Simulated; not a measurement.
# TiAl (P4/mmm), ideal shear of a crystal plane

Level of theory: DFT PBE, scalar-relativistic, plane waves, PAW. The runs took a 420 eV cutoff, a Γ-centred 21×21×5 mesh and Gaussian smearing (0.15 eV). No spin polarisation. Energies are free energies at this smearing, counted from the undisturbed cell; pressure is positive in compression.

Zero of the scan (relaxed at this level; it needn't be the usual structure):

```
Ti Al
1.0
    -2.82209    0.00000    0.00000
     0.00000   -2.82209    0.00000
     0.00000    0.00000   12.23030
Ti Al
3 3
Direct
  0.00000 0.00000 0.91665
  0.00000 0.00000 0.24998
  0.00000 0.00000 0.58332
  0.50000 0.50000 0.08332
  0.50000 0.50000 0.41665
  0.50000 0.50000 0.74998
```

The cut lies on the cell's a–b face, a (0 0 1) plane (indices in the standard cell, whose axes needn't be the Cartesian ones shown) of area 7.96 Å², between layers 2.04 Å apart. Vector c is tilted by f times 1·a − 1·b (length 3.991 Å) with the atoms' Cartesian places fixed: one unrelaxed fault a cell. The traction is dγ/du, the slope of γ against the slip u in Å. Some rows repeat others by symmetry and weren't run.

```
     f  γ (mJ/m²) traction (GPa)
0.0000          0             0.0
0.0833        279            16.9
0.1667       1141            34.9
0.2500       2571            50.0
0.3333       4327            52.7
0.4167       5836            34.4
0.5000       6433             0.0
0.6667       4327           -52.7
0.8333       1141           -34.9
```

Read off the first barrier and the stress needed to climb it, and compare with Frenkel's sinusoid.

The first sampled maximum lies at f = 0.500, a slip of 2.00 Å, with γ ≈ 6433 mJ/m², which stands in for the unstable fault energy γ_us, and the steepest sampled slope before it is 52.7 GPa. A sinusoid γ = γ_us sin²(πu/λ) with its maximum there has λ = 3.99 Å and a largest slope πγ_us/λ = 50.6 GPa (1 mJ/m² per Å = 0.01 GPa). The stand-in is too high: a rotation axis of order three or more passes through this point, so the curvature is the same in every direction of the plane and the point is a peak of the γ-surface, which slip goes round.

Is there a metastable fault on this line?

Apart from points where γ returns to about zero, no local minimum shows among the samples, so at this sampling the line offers no fault for a dislocation to split on; a fault can still lie off the line.

The cut is rigid; relaxing the faces lowers these energies and usually the stresses.

In a metal these slopes depend on the k mesh and the smearing.